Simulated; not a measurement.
# SnO$_{2}$ (P4_2/mnm), zone-centre modes

The calculation used an electronic-structure code, DFT r2SCAN, scalar-relativistic, plane waves, PAW. Settings: plane waves to 500 eV, k-mesh 6×6×8 (Γ-centred), Gaussian smearing 0.05 eV. No spin polarisation.

The undisturbed cell (relaxed at this level):

```yaml
crystal:
  lattice:
    - [4.75982, 0.00000, 0.00000]
    - [0.00000, 4.76006, 0.00000]
    - [0.00000, 0.00000, 3.20071]
  atoms:
    - { symbol: Sn, position: [0.50000, 0.50000, 0.50000] }
    - { symbol: Sn, position: [0.00000, 0.00000, 0.00000] }
    - { symbol: O, position: [0.30586, 0.30596, 0.00000] }
    - { symbol: O, position: [0.80586, 0.19404, 0.50000] }
    - { symbol: O, position: [0.19414, 0.80596, 0.50000] }
    - { symbol: O, position: [0.69414, 0.69404, 0.00000] }
```

Harmonic modes by finite displacements of 0.02 Å, without the LO–TO term.

Question: At this geometry, is the structure stable against these modes?

Answer: Yes: no mode is imaginary beyond 10 cm⁻¹, and only the three translations lie near zero.

Question: List the wavenumbers in cm⁻¹.

Answer: 0, 0, 0, 119, 151, 241, 241, 284, 284, 372, 460, 466, 466, 563, 598, 598, 625, 764.

Cost: 1 run of about 5.4 core-minutes, on AMD EPYC 7R43 (Zen 3) (shared hosts).